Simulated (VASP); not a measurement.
The system is MnAu.

```
Au Mn
1.0
     3.20776    0.00000    0.00000
     0.00000    3.20776    0.00000
     0.00000    0.00000    3.20776
Au Mn
1 1
Cartesian
  0.0000 0.0000 0.0000
  1.6039 1.6039 1.6039
```

The cell comes from a database or a generator and needn't be the stable form of this composition.

| Quantity | Value |
| --- | --- |
| Program | VASP 6.6.1 |
| Task | single point |
| Functional | PBEsol |
| Potentials or basis | VASP PAW PBE potentials, release 64 (Au, Mn_pv) |
| Cutoff | 520 eV |
| k mesh | 8 × 8 × 8 |
| Occupations | fermi-dirac, width 0.05 eV |
| Spin | collinear spin, ferromagnetic start |
| Starting moments | [0.0, 4.0] μB |

On this cell: pressure -6.0 GPa; largest force zero by symmetry; net moment 4.07 μB per cell; site moments Au +0.05; Mn +3.86 μB; band gap on the k mesh none (metal or under the smearing width).

The same run follows on a disturbed copy (atoms moved at random, drawn with an rms of 0.05 Å):

```
Au Mn
1.0
     3.20776    0.00000    0.00000
     0.00000    3.20776    0.00000
     0.00000    0.00000    3.20776
Au Mn
1 1
Direct
  0.99936 0.99638 0.97845
  0.50045 0.51444 0.49863
```

Question: What changes?

Answer: The energy (extrapolated to zero smearing) moves by +7.2 meV/atom; pressure -5.7 GPa; largest force 0.334 eV/Å; net moment 4.07 μB per cell; site moments Au +0.05; Mn +3.86 μB; band gap on the k mesh none (metal or under the smearing width).

Forces in eV/Å, atoms in the order of the input:
```
Au   0.014  0.223  0.249
Mn  -0.014 -0.223 -0.249
```

Stress tensor (GPa, compression positive):
```
-5.57  0.02  0.02
 0.02 -5.72  0.30
 0.02  0.30 -5.75
```

Caveats: the PAW data sets were made with another functional, which shifts forces and pressure a little.

Time and hardware: of two timed runs behind this (PBEsol single point; inputs of 2 atoms), the shorter took 17 s of wall time and the longer 99 s, on one MPI rank of Intel Xeon 6975P-C (Granite Rapids). Launch command: `mpirun -np 1 vasp_std > vasp.out`. The hosts were shared with other jobs, which can slow a run.
